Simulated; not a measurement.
Relaxed bulk LiAg:

```cif
data_structure
_symmetry_space_group_name_H-M 'Pm-3m'
_symmetry_Int_Tables_number 221
_cell_length_a 3.1794
_cell_length_b 3.1794
_cell_length_c 3.1794
_cell_angle_alpha 90.000
_cell_angle_beta 90.000
_cell_angle_gamma 90.000
_cell_volume 32.14
loop_
_atom_site_label
_atom_site_type_symbol
_atom_site_symmetry_multiplicity
_atom_site_Wyckoff_symbol
_atom_site_fract_x
_atom_site_fract_y
_atom_site_fract_z
_atom_site_occupancy
Li1 Li 1 a 0.00000 0.00000 0.00000 1
Ag1 Ag 1 b 0.50000 0.50000 0.50000 1
```

Miller indices refer to the conventional cell of Pm-3m (No. 221), a = 3.179 Å, b = 3.179 Å, c = 3.179 Å, α = 90.00°, β = 90.00°, γ = 90.00°.

The (100) slab of 8 planes, 11.1 Å thick with 15 Å of vacuum as cut; outer planes Li (top) and Ag (bottom).

Computed with an electronic-structure code, DFT PBE, scalar-relativistic, plane waves, PAW. Cutoff 420 eV; k points 11×11×1 on the computed 8-atom cell (Γ-centred); Gaussian smearing, width 0.10 eV; no spin polarisation. A dipole correction removes the field between periodic images along c.

With the atoms at the bulk's places:

For the slab as cut, the surface energy (mean of both faces) is 0.77 J/m². The work function is 2.95 eV (top), 4.16 eV (bottom). The dipole of the slab along +c, per cell is 0.07 e·Å.

**Question.** What changes when all atoms relax within this surface cell and its symmetry?

**Answer.** The energy falls by 0.008 J/m² a face, and the largest move is 0.08 Å.

```
Surface energy (mean of both faces)   : 0.76 J/m²
Work function                         : 2.93 eV (top), 4.18 eV (bottom)
Dipole of the slab along +c, per cell : 0.07 e·Å
```

| plane (bottom to top) | atoms | spacing to next, bulk (Å) | relaxed (Å) | change (%) |
| --- | --- | --- | --- | --- |
| 1 | Ag | 1.590 | 1.506 | -5.3 |
| 2 | Li | 1.590 | 1.619 | +1.9 |
| 3 | Ag | 1.590 | 1.565 | -1.6 |
| 4 | Li | 1.590 | 1.588 | -0.1 |
| 5 | Ag | 1.590 | 1.573 | -1.0 |
| 6 | Li | 1.590 | 1.583 | -0.4 |
| 7 | Ag | 1.590 | 1.529 | -3.8 |
| 8 | Li |  |  |  |

Wall time of the runs, where recorded: PBE cell relaxation (2 atoms), 2.8 s on 2 threads of Intel Xeon 6975P-C (Granite Rapids); PBE single point (2 runs, 2 to 8 atoms), 2.1 to 30 s each on one thread (processor not recorded); PBE relaxation (8 atoms), 1.8 min on one thread (processor not recorded). This isn't a like-for-like benchmark. Some hosts were shared with other jobs. The program was a development build.
